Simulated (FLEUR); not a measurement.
**Ir: equation of state with BLYP**

Ir:

```
Ir
1.0
     0.00000    1.91560    1.91560
     1.91560    0.00000    1.91560
     1.91560    1.91560    0.00000
Ir
1
Direct
  0.00000 0.00000 0.00000
```

```yaml
Program: FLEUR MaX-R8.1 (later development tree)
Task: equation of state
Functional: BLYP
Potentials_or_basis: all-electron
Basis: FLAPW
Kmax: 4.22 1/bohr
k_mesh: 12 × 12 × 12
Occupations: fermi-dirac, width 0.05 eV
Spin: no spin polarisation
```

The equilibrium volume is 15.23 Å³/atom (rough: see the caveat) and the bulk modulus is 298 GPa (rough).

Energy against volume, from the lowest point:
```tsv
volume (Å³/atom)	energy (meV/atom)
13.215	320.83
13.496	225.66
14.059	90.78
14.621	17.56
14.902	0.00
```

Caveat: the minimum lies near or beyond the end of the volumes run. Spin-orbit coupling is left out, which matters for the levels of Ir.
